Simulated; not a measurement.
The system is InRh.

```
In Rh
1.0
     3.19600    0.00000    0.00000
     0.00000    3.19600    0.00000
     0.00000    0.00000    3.19600
In Rh
1 1
Cartesian
  1.5980 1.5980 1.5980
  0.0000 0.0000 0.0000
```

* Program: an electronic-structure code
* Task: single point
* Functional: PBEsol
* Potentials or basis: built-in PAW
* Cutoff: 420 eV (not typed: the program's choice for these potentials)
* k mesh: 8 × 8 × 8
* Occupations: fermi-dirac, width 0.05 eV
* Spin: no spin polarisation

On this cell: pressure -1.2 GPa; largest force zero by symmetry; band gap on the k mesh none (metal or under the smearing width).

The same run follows on a disturbed copy (atoms moved at random, drawn with an rms of 0.05 Å):

```xyz
2
Lattice="3.1960 0.0000 0.0000 0.0000 3.1960 0.0000 0.0000 0.0000 3.1960" Properties=species:S:1:pos:R:3 pbc="T T T"
In    1.5309    1.5799    1.5495
Rh   -0.0105   -0.0420   -0.0174
```

Question: What changes?

Answer: The energy (extrapolated to zero smearing) moves by +7.3 meV/atom; pressure -0.8 GPa; largest force 0.429 eV/Å; band gap on the k mesh none (metal or under the smearing width).

Forces on the atoms (eV/Å):
```
In   0.351 -0.150  0.195
Rh  -0.351  0.150 -0.195
```

Stress tensor (GPa, compression positive):
```
-0.94 -0.19  0.25
-0.19 -0.75 -0.11
 0.25 -0.11 -0.78
```

Caveats: the PAW data sets come from PBE, with cores solved anew for the run's functional, which leaves a small shift of forces and pressure.

Run times: of two timed runs behind this (PBEsol single point; inputs of 2 atoms), the shorter took 1.6 s of wall time and the longer 11 s, on one thread of Intel Xeon at 2.3 GHz. Launch command: `dft run input.yaml --threads 1 --pin off --max-ram 3584MiB --backend cpu --events-out ev --progress --plain --runs-dir out`. The hosts were shared, and the program was a development build.
